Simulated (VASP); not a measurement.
# Response to an epitaxial strain: which k mesh is enough?

VASP 6.6.1, response to an epitaxial strain with PBE. Wanted: D ln c / d ln a, c relaxed at each in-plane lattice within 0.03 d ln c / d ln a; biaxial modulus within 3 %.

How a row was found: one setting at a time is tightened, the rest of the input stays as it is, and the loosest value from which all tighter runs agree with the tightest within half of the tolerance is taken.

| Material | D ln c / d ln a, c relaxed at each in-plane lattice: mesh (spacing, 1/Å) | Biaxial modulus: mesh (spacing, 1/Å) |
|---|---|---|
| BaTiO₃ (P4mm) | 6 × 6 × 6 (0.26) | 4 × 4 × 4 (0.39) |
| LiH (Fm-3m) | 6 × 6 × 6 (0.26) | 4 × 4 × 4 (0.39) |
| Be (P6_3/mmc) | 11 × 11 × 6 (0.29) | 11 × 11 × 6 (0.29) |
| MgTe (F-43m) | 3 × 3 × 3 (0.32) | 3 × 3 × 3 (0.32) |
| MgS (P6_3mc) | 4 × 4 × 2 (0.49) | ≤ 3 × 3 × 2 (≥ 0.60) |
| BN (P6_3mc) | 6 × 6 × 3 (0.50) | 6 × 6 × 3 (0.50) |
| BaTiO₃ (Pm-3m) | 3 × 3 × 3 (0.52) | ≤ 2 × 2 × 2 (≥ 0.78) |
| KMgF₃ (Pm-3m) | 3 × 3 × 3 (0.53) | ≤ 2 × 2 × 2 (≥ 0.79) |

A ≤ means that even the loosest run tried was enough; a > means that the value before the tightest run was still off, so the need isn't settled.

The spacing is the largest over the three reciprocal axes, with the factor 2π.

Run times: 8 timed runs behind this (PBE relaxation; inputs of 2 to 8 atoms) needed 5.9 min to 3.6 h of wall time each (median 45 min), on 4 MPI ranks of various AMD EPYC and Intel Xeon processors. Launch command: `mpirun -np 4 vasp_std > vasp.out`. The hosts were shared, so the times are rough.
